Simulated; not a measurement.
## Sb2Au: course of a relaxation

Method: DFT r2SCAN, scalar-relativistic, plane waves, PAW. Run with 500 eV cutoff, 10×10×10 k-mesh, Gaussian smearing of 0.10 eV, no spin polarisation.

What was changed: relaxed at 3 GPa.

A cell with an odd number of electrons and no spin polarisation is a metal by construction and may be lower with spin. Spin–orbit coupling is left out, which can shift energies with elements as heavy as these.

Command:

```bash
dft run input.yaml --threads 1 --pin off --max-ram 2560MiB --backend cpu --events-out ev --progress --plain --runs-dir out
```

Input:

```yaml
crystal:
  lattice:
    - [0.0, 3.3865952272, 3.3865952272]
    - [3.3865952272, 0.0, 3.3865952272]
    - [3.3865952272, 3.3865952272, 0.0]
  atoms:
    - { symbol: Sb, position: [0.25, 0.25, 0.25] }
    - { symbol: Sb, position: [0.75, 0.75, 0.75] }
    - { symbol: Au, position: [0.0, 0.0, 0.0] }
basis:
  ecutwfc: 500
kpoints:
  mp_grid: { grid: [10, 10, 10] }
hamiltonian:
  xc: r2scan
scf:
  occupations: { method: gaussian, width: 0.1 }
output:
  forces: true
  stress: true
  eigenvalues: true
relax:
  adjacent_minimum: "off"
  f_tol: 0.008
  max_steps: 50
  cell: { stress_tol: 0.08, p_target: 3.0 }
```

F is the free energy. Steps run on the plane waves of an earlier cell, but the last one, and at times one on the way, on a freshly chosen basis, so a repeated geometry can differ a little in energy. The relaxation lowers the enthalpy F + PV at the target pressure, so F itself can rise.

Steps:

| step | F − F(1) (eV) | largest force component (eV/Å) | V (Å³/atom) | P (GPa) |
| --- | --- | --- | --- | --- |
| 1 | 0.0000 | 0.000 | 25.894 | 2.37 |
| 2 | 0.0241 | 0.000 | 25.477 | 3.89 |
| 3 | 0.0087 | 0.000 | 25.720 | 2.99 |
| 4 | 0.0087 | 0.000 | 25.720 | 2.99 |

Relaxed structure:

```
CELL_PARAMETERS angstrom
0.00000 3.37898 3.37898
3.37898 0.00000 3.37898
3.37898 3.37898 0.00000
ATOMIC_POSITIONS crystal
Sb 0.25000 0.25000 0.25000
Sb 0.75000 0.75000 0.75000
Au 0.00000 0.00000 0.00000
```

It takes space group Fm-3m (No. 225, cubic). Conventional cell: a = 6.758 Å, b = 6.758 Å, c = 6.758 Å, α = 90.00°, β = 90.00°, γ = 90.00°. Around Sb (site symmetry -43m) lie 4 Au at 2.93 Å. Au (site symmetry m-3m) is surrounded by 8 Sb at 2.93 Å.

The run converged. The run took 15 s on 1 thread of AMD EPYC 9R45 96-Core Processor (Zen 5), with other jobs on the host, peak memory 0.7 GiB.